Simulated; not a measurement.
# TaN (P6_3mc): a series of runs, part 2 of 2

Earlier steps stand in the parts before.

### Step 3. Relaxation of cell and atoms, r2SCAN+U

input.yaml

```yaml
crystal:
  lattice:
    - [3.05000204, 0.0, 0.0]
    - [-1.52500102, 2.64137925, 0.0]
    - [0.0, 0.0, 4.94000153]
  atoms:
    - { symbol: Ta, position: [0.3333333333, 0.6666666667, 0.0] }
    - { symbol: Ta, position: [0.6666666667, 0.3333333333, 0.5] }
    - { symbol: "N", position: [0.3333333333, 0.6666666667, 0.385] }
    - { symbol: "N", position: [0.6666666667, 0.3333333333, 0.885] }
hamiltonian:
  xc: r2scan
  pseudopotentials: { kind: paw }
  hubbard: { sites: [{ species: Ta, l: d, u_eff: 6.0 }] }
kpoints:
  mp_grid: { grid: [10, 10, 6] }
scf:
  occupations: { method: fermi_dirac, width: 0.05 }
output:
  forces: true
  stress: true
  eigenvalues: true
relax:
  f_tol: 0.01
  max_steps: 40
  cell: { stress_tol: 0.05 }
```

Potentials or basis: built-in PAW.

The run is started by

```bash
$ dft run input.yaml --threads 2 --pin off --max-ram 5632MiB --backend cpu --events-out ev --progress --plain --runs-dir out
```

The program printed:

```text
Warning: RAYON_NUM_THREADS=2 ignored (pool sized by the plan → 2); use --threads N
Ta: projections on atomic orbitals take those of the free atom [Kr 4d10 4f14] 5s2 5p6 5d3 6s2, of charge +0.00 (hamiltonian.pseudopotentials.projection_atoms); the dataset's partial waves leave at most 6.0e-5 of an orbital's norm unspanned inside its sphere
N: projections on atomic orbitals take those of the free atom [He] 2s2 2p3, of charge +0.00 (hamiltonian.pseudopotentials.projection_atoms); the dataset's partial waves leave at most 9.3e-9 of an orbital's norm unspanned inside its sphere
Engine: dft, aarch64-unknown-linux-gnu
Pseudopotentials: kind: paw
Pseudopotential: Ta, paw, valence charge 13, recommended cutoff 500 eV (meta_gga), Ta.paw
Pseudopotential: N, paw, valence charge 5, recommended cutoff 500 eV (meta_gga), N.paw
Functional definition: r2SCAN
  parameter k0 = 0.174
  parameter k1 = 0.065
  parameter a1 = 4.9479
  exchange = r2scan_x(k0 = k0, k1 = k1, a1 = a1)
  correlation = r2scan_c
Crystal: 4 atoms, lattice volume = 39.798 Å³
Basis set: ecut = 500 eV, 1015 PW (Γ), exchange–correlation on 96×96×160 points (64 copies of the dense FFT grid, shifted against one another)
Bands: 22, of which v1, the nominal top of the filled ones, is band 18 counted from 1 (17 counted from 0)
Symmetry: 12 space group operations
Space group: P63mc (ITA 186), of the structure as read, at distance tolerance 3.4e-5 Å
k-points: 56 of 600 (time reversal used)
Non-local potential: Ta, projectors of the file, l = 0: 3, l = 1: 2, l = 2: 2, l = 3: 1
Non-local potential: N, projectors of the file, l = 0: 2, l = 1: 2, l = 2: 1
PAW form: soft (Blöchl's): semilocal exchange-correlation on the pseudo side does not see the compensation charge
PAW frozen core: Ta, regenerated for the run's functional (the file was generated under x = pbe(κ = 0.804, μ = 0.2195149727645171), c = pbe(β = 0.06672455060314922))
PAW frozen core: N, regenerated for the run's functional (the file was generated under x = pbe(κ = 0.804, μ = 0.2195149727645171), c = pbe(β = 0.06672455060314922))
PAW one-centre angular grid: Ta, 590 points (default); XC on 160 Gauss nodes
PAW one-centre angular grid: N, 302 points (default); XC on 160 Gauss nodes
Initial density: superposition of atomic densities (chi_scale 0.1, normalization cell, long waves of neutral atoms under a Hubbard term (reshape's long-wave potential 0.00 eV rms, cloud 2.41 Å wide))
Initial wavefunctions: pseudopotential atomic-orbital guess
Functional: x = r2scan, c = r2scan; τ floored in thin density (d = 2e-4 eV/Å³)
SCF iter   1: F=—  HF=-20642.970190 eV  |F-HF|=—  |Δ(HF+E_count)|=         —  Δρ=1.37e-1  dr2=7.49e0  dr2_τ=1.78e0  ethr=3.10e-3  ⟨swp⟩=5.9  Hψ=5853  notcnv=0
[... 176 lines left out ...]
Harris-Foulkes:  -20648.554399 eV  (|F-HF|=6.55e-11)
Internal energy: -20648.554241 eV  (E = F + TS)
E sigma→0 (E₀):  -20648.554320 eV
Entropy (-TS):   -0.000159 eV (-0.040 meV/atom)
Fermi energy:    16.637642 eV
--- Per-component energies (eV) ---
  E_band       = -283.552197
  E_kinetic    = 994.574075
  E_local      = -1666.191641  (includes V_loc(G=0)·N_el)
  E_nonlocal   = 118.142383
  E_hartree    = 562.342779
  E_xc         = -527.811010
  E_vxc        = -611.739722  (∫ρ·V_xc dr)
  E_hubbard    = 12.797280  (on-site DFT+U / exact-exchange correction)
  E_vhub       = 4.878907  (the Hubbard potential's part of the band-sum identity)
  E_paw        = -17103.159880  (= ΣΔE_a)
  E_vpaw       = -279.450261  (= ΣTr[D̂ρ^β])
  E_aug_tail   = 0.000207  (compensation charges beyond the density's cutoff)
  E_vtau       = 31.548278  (kinetic-family band-sum trace: ∫τ·v_τ [+ j·A + Jᵃ·Aᵃ] dr)
  E_ewald      = -3037.676745
  E_core_change = -1.571690  (= ΣΔE_core)
  E_smearing   = -0.000159  (= −TS)
  E_closure    = 0.000000  (closes the sum)
  Σ components = -20648.554399   (vs F -20648.554399, Δ=0.00e0)
--- Forces (eV/Å), atoms counted from 1 ---
  atom   1  Ta     0.00000000    -0.00000000    -0.00020259
  atom   2  Ta    -0.00000000     0.00000000    -0.00020259
  atom   3  N     -0.00000000     0.00000000     0.00020567
  atom   4  N     -0.00000000    -0.00000000     0.00020567
  max |Σ_I F_I| component: 6.17e-6 eV/Å
--- Stress (GPa, compression-positive) ---
       -0.002205       0.000000       0.000000
       -0.000000      -0.002205       0.000000
        0.000000       0.000000       0.004941
  P = ⅓ Tr σ = 0.0002 GPa (0.002 kbar)
--- Band table (eV; the first three rows and the last of 56) ---
  k-point 0: bands = ["-55.0307", "-55.0151", "-21.1824", "-20.8790", "-20.5982", "-20.5982", "-20.5736", "-20.5736", "-1.5336", "-0.0086", "8.5714", "9.0453", "10.9689", "10.9689", "11.8488", "11.8488", "15.2452", "15.3658", "17.5559", "17.5559", "18.9654", "18.9654"]
  k-point 1: bands = ["-55.0299", "-55.0164", "-21.1626", "-20.8999", "-20.5966", "-20.5966", "-20.5752", "-20.5752", "-1.4370", "-0.1157", "8.5489", "8.9645", "11.0179", "11.0179", "11.7768", "11.7768", "15.4275", "15.5982", "17.6408", "17.6408", "18.8726", "18.8726"]
  k-point 2: bands = ["-55.0275", "-55.0197", "-21.1081", "-20.9564", "-20.5921", "-20.5921", "-20.5797", "-20.5797", "-1.1690", "-0.4055", "8.5356", "8.7813", "11.1576", "11.1576", "11.5923", "11.5923", "15.8554", "16.0583", "17.8803", "17.8803", "18.5970", "18.5970"]
  k-point 55: bands = ["-54.9880", "-54.9880", "-21.0425", "-21.0425", "-20.9142", "-20.9142", "-20.8660", "-20.8660", "0.1284", "0.1284", "9.7312", "9.7312", "10.3002", "10.3002", "11.7131", "11.7131", "15.2694", "15.2694", "18.0173", "18.0173", "19.5412", "19.5412"]
Occupation matrices written to <dir>
--- Relaxed structure (12 steps of the walk, 12 accepted, 2 SCFs on fresh bases) ---
  F+E_penalty+E_count = -20648.55439943 eV   max|allowed force component| = 2.041e-4 eV/Å   (the final SCF, on the basis selected at the relaxed cell)
  cell:  # Å, volume = 53.1740 Å³
    - [3.151165581733725, 0.0, -1.849537274109915e-33]
    - [-1.5755827908668625, 2.728989445312575, 9.247686370549576e-34]
    - [-2.9956429015507405e-33, 0.0, 6.183385996802542]
  atoms:
    - { symbol: Ta, position: [0.3333333333333333, 0.6666666666666666, 0.03194843243961419] }
    - { symbol: Ta, position: [0.6666666666666666, 0.3333333333333333, 0.5319484324396141] }
    - { symbol: N, position: [0.3333333333333333, 0.6666666666666666, 0.3530515675603858] }
    - { symbol: N, position: [0.6666666666666666, 0.3333333333333333, 0.8530515675603859] }
```

occupation_matrices:

```text
# The occupation matrices of the corrected shells as a run of the program 0.0.0 ended. An entry of
# hamiltonian.hubbard.sites starts from them by `starting_ns: <path of this file>`, where that key's refused
# combinations let it.
# Free energy -20648.554399 eV.
# projection_atom_Ta: [Kr 4d10 4f14] 5s2 5p6 5d3 6s2
[... 26 lines left out ...]
  site1_d:
    matrix:
      - [0.4387235616445306, 0.0, -4.9873299934333204e-18, -2.42861286636753e-17, -8.673617379884035e-19]
      - [-1.0842021724855044e-19, 0.24717169730777577, -2.168404344971009e-19, 0.0, 0.08744341627992733]
      - [-4.7704895589362195e-18, 4.336808689942018e-19, 0.2471716973077758, 0.0874434162799273, 1.6263032587282567e-19]
      - [-2.2551405187698492e-17, 2.168404344971009e-19, 0.0874434162799273, 0.39661853112385537, -1.734723475976807e-18]
      - [-8.673617379884035e-19, 0.08744341627992733, -5.421010862427522e-20, 0.0, 0.39661853112385553]
```

Wall time 81 s (2 threads of Arm Neoverse V2, shared host); peak memory 0.57 GiB.

Results:

* Free energy: -20648.5544 eV
* Relaxed volume: 13.29 Å³/atom
* Relaxed cell: a = 3.151 Å, b = 3.151 Å, c = 6.183 Å, α = 90.00°, β = 90.00°, γ = 120.00°
* Space group after relaxing (to 0.05 Å): P6_3mc (No. 186)
* Energy gained by relaxing: 1564.4 meV/atom
* Ionic steps: 14
* Pressure after relaxing: 0.0 GPa
* Band gap on the k mesh: 0.58 eV, indirect (least direct gap 0.60 eV)

Step by step:
```
step  energy change (eV)  largest force (eV/Å)  volume (Å³)
   1              0.0000                2.3777        39.80
   2             -3.6327                1.7118        45.46
   3             -4.9928                1.5633        49.23
   4             -5.7126                1.0255        51.91
   5             -6.0752                0.1491        53.43
   6             -6.1980                0.4948        53.39
   7             -6.1993                0.3110        53.58
   8             -6.2096                0.0045        52.85
   9             -6.2100                0.0012        53.02
  10             -6.2100                0.0003        53.03
  11             -6.2563                0.0038        53.03
  12             -6.2577                0.0018        53.17
  13             -6.2577                0.0002        53.17
  14             -6.2578                0.0002        53.17
```

Final structure:
```cif
data_structure
_symmetry_space_group_name_H-M 'P 1'
_symmetry_Int_Tables_number 1
_cell_length_a 3.1512
_cell_length_b 3.1512
_cell_length_c 6.1834
_cell_angle_alpha 90.000
_cell_angle_beta 90.000
_cell_angle_gamma 120.000
_cell_volume 53.17
loop_
_atom_site_label
_atom_site_type_symbol
_atom_site_fract_x
_atom_site_fract_y
_atom_site_fract_z
_atom_site_occupancy
Ta1 Ta 0.33333 0.66667 0.03195 1
Ta2 Ta 0.66667 0.33333 0.53195 1
N1 N 0.33333 0.66667 0.35305 1
N2 N 0.66667 0.33333 0.85305 1
```

Levels at points of the mesh, in eV from the valence-band top:
| k point | band 15 | band 16 | band 17 | band 18 | band 19 | band 20 | band 21 | band 22 |
| --- | --- | --- | --- | --- | --- | --- | --- | --- |
| (0.00, 0.00, 0.00) | -4.47 | -4.47 | -1.08 | -0.96 | 1.23 | 1.23 | 2.64 | 2.64 |
| (0.00, 0.00, -0.50) | -4.96 | -4.96 | -0.13 | -0.13 | 1.91 | 1.91 | 1.91 | 1.91 |
| (0.00, -0.50, 0.00) | -5.06 | -3.72 | -1.70 | -0.79 | 1.38 | 2.88 | 3.44 | 4.17 |
| (0.00, -0.50, -0.50) | -4.61 | -4.61 | -0.87 | -0.87 | 2.11 | 2.11 | 4.07 | 4.07 |

Eigenvalues of the final occupation matrices:
```tsv
site	spin	trace	eigenvalues
site 1	1	1.73	0.21 0.21 0.44 0.44 0.44
site 2	1	1.73	0.21 0.21 0.44 0.44 0.44
```

Caveat: the electronic state changed during the relaxation; the volume moved by over 15 %; the plane-wave basis is chosen anew once the cell has moved, so the energies of steps on either side of that aren't comparable; spin-orbit coupling is left out, which moves the levels of the heavy elements; the PAW data sets come from PBE, with cores solved anew for the run's functional, which leaves a small shift of forces and pressure. A k mesh can miss the band edges.

### Step 4. Relaxation of cell and atoms, r2SCAN+U

input.yaml, as its differences from that of step 3:

```diff
@@ -13,3 +13,3 @@
   pseudopotentials: { kind: paw }
-  hubbard: { sites: [{ species: Ta, l: d, u_eff: 6.0 }] }
+  hubbard: { sites: [{ species: Ta, l: d, u_eff: 8.0 }] }
 kpoints:
@@ -22,2 +22,6 @@
   eigenvalues: true
+  write_density: true
+  write_potential: true
+  elf: true
+  volumetric_format: npy
 relax:
```

The run is started by

```bash
$ dft run input.yaml --threads 2 --pin off --max-ram 5632MiB --backend cpu --events-out ev --progress --plain --runs-dir out
```

Run time: 90 s. Hardware: 2 threads of Arm Neoverse V2, shared host; peak memory 0.58 GiB.

Results (log left out):

```
Free energy                            : -20644.3812 eV
Relaxed volume                         : 13.52 Å³/atom
Relaxed cell                           : a = 3.166 Å, b = 3.166 Å, c = 6.232 Å, α = 90.00°, β = 90.00°, γ = 120.00°
Space group after relaxing (to 0.05 Å) : P6_3mc (No. 186)
Energy gained by relaxing              : 1668.9 meV/atom
Ionic steps                            : 13
Pressure after relaxing                : 0.0 GPa
Band gap on the k mesh                 : 0.60 eV, direct
```

Step by step:
```
step  energy change (eV)  largest force (eV/Å)  volume (Å³)
   1              0.0000                2.3743        39.80
   2             -3.7145                1.6613        45.29
   3             -5.2222                1.4500        49.21
   4             -6.0216                1.1187        52.12
   5             -6.4404                0.1684        53.89
   6             -6.6117                0.3057        53.95
   7             -6.6206                0.0361        54.04
   8             -6.6211                0.0144        53.91
   9             -6.6211                0.0002        53.90
  10             -6.6738                0.0048        53.90
  11             -6.6756                0.0048        54.07
  12             -6.6756                0.0010        54.08
  13             -6.6757                0.0011        54.08
```

Final structure:
```yaml
crystal:
  lattice:
    - [3.16562, 0.00000, 0.00000]
    - [-1.58281, 2.74151, 0.00000]
    - [0.00000, 0.00000, 6.23160]
  atoms:
    - { symbol: Ta, position: [0.33333, 0.66667, 0.03121] }
    - { symbol: Ta, position: [0.66667, 0.33333, 0.53121] }
    - { symbol: N, position: [0.33333, 0.66667, 0.35379] }
    - { symbol: N, position: [0.66667, 0.33333, 0.85379] }
```

Levels at points of the mesh, in eV from the valence-band top:
```tsv
k point	band 14	band 15	band 16	band 17	band 18	band 19	band 20	band 21	band 22
(0.00, 0.00, 0.00)	-5.48	-4.61	-4.61	-1.34	-1.09	1.66	1.66	2.38	2.38
(0.00, 0.00, -0.50)	-5.09	-5.09	-5.09	-0.35	-0.35	2.16	2.16	2.16	2.16
(0.00, -0.50, 0.00)	-5.26	-5.20	-3.86	-1.52	-1.11	1.20	2.92	3.13	4.20
(0.00, -0.50, -0.50)	-5.82	-4.63	-4.63	-0.99	-0.99	2.20	2.20	3.93	3.93
```

Eigenvalues of the final occupation matrices:
```
  site  spin  trace               eigenvalues
site 1     1   1.68  0.17 0.17 0.45 0.45 0.45
site 2     1   1.68  0.17 0.17 0.45 0.45 0.45
```

Caveat: the electronic state changed during the relaxation; the volume moved by over 15 %; the plane-wave basis is chosen anew once the cell has moved, so the energies of steps on either side of that aren't comparable; spin-orbit coupling is left out, which moves the levels of the heavy elements; the PAW data sets come from PBE, with cores solved anew for the run's functional, which leaves a small shift of forces and pressure.

### Step 5. Overview

```csv
U,gap on the mesh (eV),pressure (GPa),relaxed volume (Å³/atom)
Ta d U = 5 eV,0.55,0.0,13.21
Ta d U = 6 eV,0.58,0.0,13.29
Ta d U = 8 eV,0.60,0.0,13.52
```

Alike in all rows: task relaxation of cell and atoms; level r2SCAN+U; potentials or basis built-in PAW; no spin polarisation; cell relaxed; k mesh 10 × 10 × 6; cutoff (eV) 500; smearing fermi-dirac 0.05 eV.

Caveats: the electronic state changed during the relaxation; the volume moved by over 15 %; the plane-wave basis is chosen anew once the cell has moved, so the energies of steps on either side of that aren't comparable; spin-orbit coupling is left out, which moves the levels of the heavy elements; the PAW data sets come from PBE, with cores solved anew for the run's functional, which leaves a small shift of forces and pressure.

Total energies depend on the potentials used, so only differences within one code and one set of settings carry meaning.
